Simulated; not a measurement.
# AlP (F-43m): a series of runs

One crystal, AlP, is run at these levels: LDA, RPBE+D4; tasks: phonons.

Program: an electronic-structure code. These are calculated values, not measurements. Logs are shortened: lines on timing, memory, paths and dates and some standing lists are left out, and cuts for length are marked.

**What was measured.**

A printed reference work, data compilation reports, for a bulk crystal of AlP at 4.2 K: band gap 2.505 eV (indirect).

The results are compared with them further down.

### Step 1. Starting point

It takes space group F-43m (No. 216, cubic). The conventional cell has a = 5.451 Å, b = 5.451 Å, c = 5.451 Å, α = 90.00°, β = 90.00°, γ = 90.00°. P (site symmetry -43m) has 4 Al at 2.36 Å as nearest neighbours. Around Al (site symmetry -43m) lie 4 P at 2.36 Å.

### Step 2. Phonons, LDA

Input file input.yaml:

```yaml
crystal:
  lattice:
    - [0.0, 2.7255, 2.7255]
    - [2.7255, 0.0, 2.7255]
    - [2.7255, 2.7255, 0.0]
  atoms:
    - { symbol: P, position: [0.75, 0.75, 0.75] }
    - { symbol: Al, position: [0.0, 0.0, 0.0] }
kpoints:
  mp_grid: { grid: [6, 6, 6] }
scf:
  occupations: { method: tetrahedron }
hamiltonian:
  xc: lda
  pseudopotentials: { kind: all_electron, lapw: { basis_error: 0.001 } }
output: {}
phonons:
  method: fd
  supercell: [1, 1, 1]
```

Potentials or basis: all-electron LAPW, scalar-relativistic.

Started as:

```
dft run input.yaml --threads 1 --pin off --max-ram 3072MiB --backend cpu --events-out ev --progress --plain --runs-dir out
```

What it wrote:

```text
Warning: RAYON_NUM_THREADS=1 ignored (pool sized by the plan → 1); use --threads N
LAPW: plane waves up to 7.918 Å⁻¹, error target 1.0e-3 eV per atom; small_component_spin mean_spin; Al in spheres of 1.174 Å, 11 of its electrons in bands, Dirac shells []; P in spheres of 1.116 Å, 13 of its electrons in bands, Dirac shells [] (how accurate: hamiltonian.pseudopotentials.lapw.basis_error, Limitations)
Engine: dft, aarch64-unknown-linux-gnu
Pseudopotentials: kind: all_electron
Pseudopotential: P, LAPW, valence charge 13, lapw/all_electron/scalar/gaussian/P, Koelling and Harmon's equation, gaussian nucleus
Pseudopotential: Al, LAPW, valence charge 11, lapw/all_electron/scalar/gaussian/Al, Koelling and Harmon's equation, gaussian nucleus
Functional definition: SPW92
  exchange = slater_x
  correlation = pw_c
davidson cushion auto → on  (no smearing: the cushion is to keep the highest requested band from converging to the state above it; pin scf.eigensolver.cushion to override)
Crystal: 2 atoms, lattice volume = 40.492 Å³
Basis set: ecut = 238.8600523223781 eV, 331 PW (Γ), exchange–correlation at level 2
Bands: 16, of which v1, the nominal top of the filled ones, is band 12 counted from 1 (11 counted from 0)
Symmetry: 24 space group operations
k-points: 16 of 216 (time reversal used)
Non-local potential: P, projectors of the file, none
Non-local potential: Al, projectors of the file, none
Initial density: superposition of atomic densities (chi_scale 0.1, normalization cell, long waves kept (reshape's long-wave potential 0.00 eV rms))
Initial wavefunctions: plane waves of lowest kinetic energy (no species holds an atomic orbital)
Functional: x = slater, c = lda
iter 1 solved again at ethr=5.28e-3 eV; its pass at ethr=1.00e-1 eV (dr2=1.27e0 eV) is discarded
SCF iter   1: F=—  HF=-15863.913766 eV  |F-HF|=—  |Δ(HF+E_count)|=         —  Δρ=4.61e-2  dr2=1.27e0  ethr=5.28e-3  ⟨swp⟩=2.0  Hψ=1845  notcnv=0
preconditioner: auto → none  [insulator: Δε(μ)=2.218 eV  Ē_g=10.242 eV  n_scr=14 (ndim 8)  ℏωp=16.5 eV  f_vac=0.000  ε∞_Penn≈3.6]
iter 2 solved again at ethr=3.03e-4 eV; its pass at ethr=5.28e-3 eV (dr2=7.27e-2 eV) is discarded
SCF iter   2: F=—  HF=-15863.522747 eV  |F-HF|=—  |Δ(HF+E_count)|=   3.91e-1  Δρ=1.57e-2  dr2=7.24e-2  ethr=3.03e-4  ⟨swp⟩=2.0  Hψ=1341  notcnv=0
SCF iter   3: F=—  HF=-15863.500347 eV  |F-HF|=—  |Δ(HF+E_count)|=         —  Δρ=6.43e-3  dr2=1.31e-2  ethr=3.02e-4  ⟨swp⟩=2.0  Hψ=720  notcnv=0
the basis was enlarged: its passes take 56.9 KiB over the memory plan, 1 of 1 planned eigensolver slots
SCF iter   4: F=—  HF=-15863.497271 eV  |F-HF|=—  |Δ(HF+E_count)|=   3.08e-3  Δρ=4.32e-4  dr2=4.11e-5  ethr=5.47e-5  ⟨swp⟩=2.0  Hψ=720  notcnv=0
SCF iter   5: F=—  HF=-15863.497267 eV  |F-HF|=—  |Δ(HF+E_count)|=   4.43e-6  Δρ=5.59e-5  dr2=8.63e-7  ethr=1.71e-7  ⟨swp⟩=3.6  Hψ=830  notcnv=0
SCF iter   6: F=—  HF=-15863.497266 eV  |F-HF|=—  |Δ(HF+E_count)|=   3.25e-7  Δρ=1.09e-5  dr2=2.69e-8  ethr=3.60e-9  ⟨swp⟩=3.1  Hψ=782  notcnv=0
SCF iter   7: F=-15863.497266 eV  HF=-15863.497266 eV  |F-HF|=3.46e-11  |Δ(HF+E_count)|=   1.27e-8  Δρ=9.49e-7  dr2=2.13e-10  ethr=1.12e-10  ⟨swp⟩=3.1  Hψ=776  notcnv=0
SCF 1 converged in 7 iterations: F = -15863.497266 eV  dr2 = 2.13e-10
Symmetry: 4 space group operations
[... 13 lines left out ...]
SCF iter   1: F=—  HF=-15863.496909 eV  |F-HF|=—  |Δ(HF+E_count)|=         —  Δρ=8.03e-4  dr2=3.87e-4  ethr=1.62e-6  ⟨swp⟩=4.1  Hψ=6150  notcnv=0
preconditioner: auto → none  [insulator: Δε(μ)=1.398 eV  Ē_g=9.909 eV  n_scr=14 (ndim 8)  ℏωp=16.5 eV  f_vac=0.021  ε∞_Penn≈3.8]
iter 2 solved again at ethr=6.85e-8 eV; its pass at ethr=1.61e-6 eV (dr2=1.65e-5 eV) is discarded
SCF iter   2: F=—  HF=-15863.496767 eV  |F-HF|=—  |Δ(HF+E_count)|=   1.42e-4  Δρ=2.44e-4  dr2=1.64e-5  ethr=6.85e-8  ⟨swp⟩=2.0  Hψ=4010  notcnv=0
SCF iter   3: F=—  HF=-15863.496764 eV  |F-HF|=—  |Δ(HF+E_count)|=   2.83e-6  Δρ=8.34e-5  dr2=1.69e-6  ethr=6.85e-8  ⟨swp⟩=2.0  Hψ=2070  notcnv=0
SCF iter   4: F=—  HF=-15863.496764 eV  |F-HF|=—  |Δ(HF+E_count)|=   6.75e-8  Δρ=5.45e-6  dr2=6.62e-9  ethr=7.04e-9  ⟨swp⟩=2.1  Hψ=2074  notcnv=0
SCF iter   5: F=-15863.496764 eV  HF=-15863.496764 eV  |F-HF|=2.91e-11  |Δ(HF+E_count)|=   2.07e-9  Δρ=7.38e-7  dr2=1.15e-10  ethr=2.76e-11  ⟨swp⟩=3.3  Hψ=2239  notcnv=0  defer=2
SCF 3 converged in 5 iterations: F = -15863.496764 eV  dr2 = 1.15e-10
SCF converged after 7 iterations
Stability not checked: this state was not tested for a lower state beside it, because cold or Methfessel-Paxton smearing, or corrected tetrahedra, fill the levels in a way that the test cannot read (fill_not_monotonic; see scf.lower_state_search)
Free energy (F): -15863.497266 eV
Harris-Foulkes:  -15863.497266 eV  (|F-HF|=3.46e-11)
Internal energy: -15863.497266 eV  (E = F + TS)
E sigma→0 (E₀):  -15863.497266 eV
Fermi energy:    6.173312 eV
--- Per-component energies (eV) ---
  E_band       = -1508.740126
  E_kinetic    = 15894.413049
  E_xc         = -1082.885548
  E_electrostatic = -30675.024768  (all electrons and nuclei)
  E_smearing   = -0.000000  (= −TS)
  E_closure    = 0.000000  (closes the sum)
  E_atoms      = -15852.106493  (free atoms, spherical and without spin; not in F)
  Σ components = -15863.497266   (vs F -15863.497266, Δ=0.00e0)
  Basis errors (estimates in eV, not in F): energy 4.5e-4 per atom: plane waves 4.3e-4 (2.6e-4 summed), levels above the bands 0.0e0, relativity 2.8e-9, radial functions 2.8e-5, core shells 1.2e-13; eigenvalues (radial functions only) 5.7e-7; not estimated: angular momenta, meshes, grids; target (lapw.basis_error) 1.0e-3; muffin-tin radii Al 1.174 Å, P 1.116 Å
--- Forces (eV/Å), atoms counted from 1 ---
  atom   1  P      0.00000000    -0.00000000    -0.00000000
  atom   2  Al    -0.00000000     0.00000000     0.00000000
  max |Σ_I F_I| component: 1.85e-17 eV/Å
--- Band table (eV; the first three rows and the last of 16) ---
  k-point 0: bands = ["-159.6779", "-111.0114", "-111.0114", "-111.0114", "-95.4624", "-57.6620", "-57.6620", "-57.6620", "-5.3695", "6.1733", "6.1733", "6.1733", "9.3131", "10.6471", "10.6471", "10.6471"]
  k-point 1: bands = ["-159.6779", "-111.0114", "-111.0114", "-111.0114", "-95.4624", "-57.6620", "-57.6620", "-57.6620", "-5.0629", "4.2659", "5.9270", "5.9270", "9.6671", "11.0838", "11.0838", "11.7178"]
  k-point 2: bands = ["-159.6779", "-111.0114", "-111.0114", "-111.0114", "-95.4624", "-57.6623", "-57.6620", "-57.6620", "-4.2619", "1.7767", "5.5522", "5.5522", "9.0883", "11.1334", "11.1334", "13.9523"]
  k-point 15: bands = ["-159.6779", "-111.0114", "-111.0114", "-111.0114", "-95.4624", "-57.6623", "-57.6622", "-57.6621", "-2.9478", "1.0710", "3.2124", "3.4551", "9.3753", "10.3718", "13.7187", "14.0706"]
--- Phonons: 2 displaced members + reference (amplitude 0.01 Å, Σ member SCF iterations 10) ---
  symmetry images taken by strict's conditions (phonons.symmetry_images: auto; settled by no image being taken that strict refuses)
  ASR residual: 7.693e-4 → 0.000e0 eV/Å²; symmetrization residual: 8.884e-5 eV/Å²
  largest component of a force at the reference: 6.0e-17 eV/Å
  ASR residual per site (eV/Å²): 7.31e-4 7.69e-4
  Γ frequencies (cm⁻¹): 0.00 0.00 0.00 435.47 435.47 435.47
  density of states and harmonic sums: on the 20×20×20 q-mesh, interpolated from the force constants of a 1×1×1 supercell (no non-analytic term)
  largest difference from the sums on the solved wave vectors: F 3.47e-1 eV, S 6.06e-4 and C_V 2.58e-4 eV/K
  zero-point energy: 0.110098 eV/cell   skipped modes (ω ≤ 0): 3   left out of the sums: 6.25e-5 of the cell's modes: C_V's classical limit lies that fraction below 3 k_B per atom; for a crystal, a wire or a layer, F and S can be off by more, and a phonons.interpolated_qmesh denser along its periods is the remedy for the sampling
```

phdos.tsv:

```text
# omega_inv_cm	omega_thz	g_bin_mean(omega)[modes/inv_cm]
# format = dft-phdos/2
# interpolated_qmesh = 20 20 20
# force_constants_supercell = 1 1 1
# published_state_doubts = band_table_not_solved_further
# lo_to_splitting: not included (the non-analytic LO-TO correction is not applied to the interpolated dynamical matrix; polar crystals: no LO-TO splitting at GAMMA, and LO and other optical branches, acoustic branches and sound speeds, and with them the density of states and the thermodynamics, can be off between the wave vectors that the force constants were sampled on, most near GAMMA; a larger extent of the force constants narrows that region and is not shown to mend the acoustic slopes)
# g_bin_mean(omega): the modes in a bin one row spacing wide, centred on omega, divided by that spacing. A flat band (one whose frequency is the same at every q-point) is counted whole in the row whose bin holds it (on the edge of two bins, in the lower row). The modes of the run's own cell are the sum of g_bin_mean times the row spacing in inv_cm (a plain sum, not the trapezoid rule); for a one-atom cell on a GAMMA-only q-mesh every row is zero, so that sum is 0, not 3
0.000000	0.000000	4.796213e-9
0.870946	0.026110	1.247015e-7
1.741892	0.052221	4.700288e-7
2.612838	0.078331	1.045574e-6
3.483785	0.104441	1.851338e-6
4.354731	0.130552	2.887320e-6
[... 493 lines left out ...]
434.602120	13.029044	2.241859e-3
435.473066	13.055154	1.064443e-4
```

phthermo.tsv:

```text
# format = dft-phthermo/1
# interpolated_qmesh = 20 20 20
# force_constants_supercell = 1 1 1
# published_state_doubts = band_table_not_solved_further
# non_analytic_term = not included (the non-analytic LO-TO correction is not applied to the interpolated dynamical matrix; polar crystals: no LO-TO splitting at GAMMA, and LO and other optical branches, acoustic branches and sound speeds, and with them the density of states and the thermodynamics, can be off between the wave vectors that the force constants were sampled on, most near GAMMA; a larger extent of the force constants narrows that region and is not shown to mend the acoustic slopes)
# zero_point_energy_ev = 1.1009833066e-1
# n_skipped_modes = 3
# share_of_modes_left_out = 6.2500000000e-5
# rigid_motions_known_by = geometry
# t_k	f_vib_ev	s_ev_per_k	c_v_ev_per_k
0.0000	1.1009833066e-1	0.0000000000e0	0.0000000000e0
10.0000	1.1009827153e-1	3.4651152668e-8	1.4855432687e-7
20.0000	1.1009637498e-1	4.4166916076e-7	1.4658757237e-6
30.0000	1.1008674039e-1	1.6643723121e-6	5.4322708238e-6
40.0000	1.1005846122e-1	4.2759672586e-6	1.4060901827e-5
50.0000	1.0999460944e-1	8.8620331192e-6	2.8578354536e-5
[... 93 lines left out ...]
990.0000	-4.5380216995e-1	9.8398667888e-4	5.0848596427e-4
1000.0000	-4.6366763465e-1	9.8909797815e-4	5.0865347989e-4
```

Wall time 13 s (1 thread of Arm Neoverse V2, shared host); peak memory 0.26 GiB.

What came out:

- Free energy: -15863.4973 eV
- Band gap on the k mesh: 1.43 eV, indirect (least direct gap 3.14 eV)
- Highest phonon frequency at Γ, LO-TO splitting left out: 435 cm⁻¹

Phonon frequencies in cm⁻¹ (negative: imaginary):
| q point | frequencies |
| --- | --- |
| (0.000, 0.000, 0.000) | 0 0 0 435 435 435 |

### Step 3. Phonons, RPBE+D4

input.yaml, as its differences from that of step 2:

```diff
@@ -11,5 +11,6 @@
 scf:
-  occupations: { method: tetrahedron }
+  occupations: { method: gaussian, width: 0.05 }
 hamiltonian:
-  xc: lda
+  xc: rpbe
+  dispersion: d4
   pseudopotentials: { kind: all_electron, lapw: { basis_error: 0.001 } }
```

Potentials or basis: all-electron LAPW, scalar-relativistic.

Started as:

```
dft run input.yaml --threads 1 --pin off --max-ram 3072MiB --backend cpu --events-out ev --progress --plain --runs-dir out
```

What it wrote:

```text
Warning: RAYON_NUM_THREADS=1 ignored (pool sized by the plan → 1); use --threads N
LAPW: plane waves up to 7.892 Å⁻¹, error target 1.0e-3 eV per atom; small_component_spin mean_spin; Al in spheres of 1.174 Å, 11 of its electrons in bands, Dirac shells []; P in spheres of 1.116 Å, 13 of its electrons in bands, Dirac shells [] (how accurate: hamiltonian.pseudopotentials.lapw.basis_error, Limitations)
[... 4 set-up lines as earlier in the session ...]
Functional definition: RPBE
  parameter kappa = 0.804
  parameter beta = 0.06672455060314922
[... 71 lines left out ...]
  k-point 2: bands = ["-160.5376", "-110.7994", "-110.7994", "-110.7994", "-96.2002", "-57.4723", "-57.4721", "-57.4721", "-3.9940", "2.1036", "5.8086", "5.8086", "9.5940", "11.5095", "11.5095", "14.4968"]
  k-point 15: bands = ["-160.5376", "-110.7994", "-110.7994", "-110.7994", "-96.2001", "-57.4723", "-57.4722", "-57.4722", "-2.7026", "1.4010", "3.5203", "3.7629", "9.8052", "10.8136", "14.1566", "14.5050"]
--- Phonons: 2 displaced members + reference (amplitude 0.01 Å, Σ member SCF iterations 10) ---
  symmetry images taken by strict's conditions (phonons.symmetry_images: auto; settled by no image being taken that strict refuses)
  ASR residual: 1.385e-3 → 0.000e0 eV/Å²; symmetrization residual: 3.046e-4 eV/Å²
  pairwise dispersion correction: d4 (s6 = 1.0, s8 = 1.31183787, s9 = 1.0, a1 = 0.46169493, a2_bohr = 3.15711757), with the weights of each atom's references fixed at the reference crystal's, and the forces and stress that the weights' published response gives there kept as a pressure on the atom's counted neighbours (hamiltonian.dispersion)
  largest component of a force at the reference: 5.6e-17 eV/Å
  ASR residual per site (eV/Å²): 1.39e-3 1.33e-3
  Γ frequencies (cm⁻¹): 0.00 0.00 0.00 444.79 444.79 444.79
  density of states and harmonic sums: on the 20×20×20 q-mesh, interpolated from the force constants of a 1×1×1 supercell (no non-analytic term)
  largest difference from the sums on the solved wave vectors: F 3.42e-1 eV, S 6.00e-4 and C_V 2.58e-4 eV/K
  zero-point energy: 0.112453 eV/cell   skipped modes (ω ≤ 0): 3   left out of the sums: 6.25e-5 of the cell's modes: C_V's classical limit lies that fraction below 3 k_B per atom; for a crystal, a wire or a layer, F and S can be off by more, and a phonons.interpolated_qmesh denser along its periods is the remedy for the sampling
```

Run time: 14 s. Hardware: 1 thread of Arm Neoverse V2, shared host; peak memory 0.27 GiB.

What came out:

* Free energy: -15925.2029 eV
* Band gap on the k mesh: 1.65 eV, indirect (least direct gap 3.48 eV)
* Highest phonon frequency at Γ, LO-TO splitting left out: 445 cm⁻¹

Levels at points of the mesh, in eV from the valence-band top:
```
             k point  band 9  band 10  band 11  band 12  band 13  band 14  band 15  band 16
  (0.00, 0.00, 0.00)  -11.51     0.00     0.00     0.00     3.48     4.61     4.61     4.61
 (0.00, 0.00, -0.50)   -9.83    -5.51    -0.76    -0.76     2.93     4.86     4.86     8.42
(0.00, -0.50, -0.50)   -9.16    -5.29    -2.11    -2.11     1.65     2.55    11.20    11.20
```

Phonon frequencies in cm⁻¹ (negative: imaginary):
```
              q point        frequencies
(0.000, 0.000, 0.000)  0 0 0 445 445 445
```

### Step 4. Against experiment

Step 2. A measured gap of AlP is 2.505 eV (indirect; 4.2 K; a printed reference work, data compilation); the calculated 1.43 eV misses it by -1.07 eV. The value is that of LDA on a finite k mesh, which can miss the band edges, without temperature or zero-point motion. Semilocal functionals fall short of measured gaps as a rule.

Step 3. A measured gap of AlP is 2.505 eV (indirect; 4.2 K; a printed reference work, data compilation); the calculated 1.65 eV misses it by -0.85 eV. The value is that of RPBE+D4 on a finite k mesh, which can miss the band edges, without temperature or zero-point motion. Semilocal functionals fall short of measured gaps as a rule.
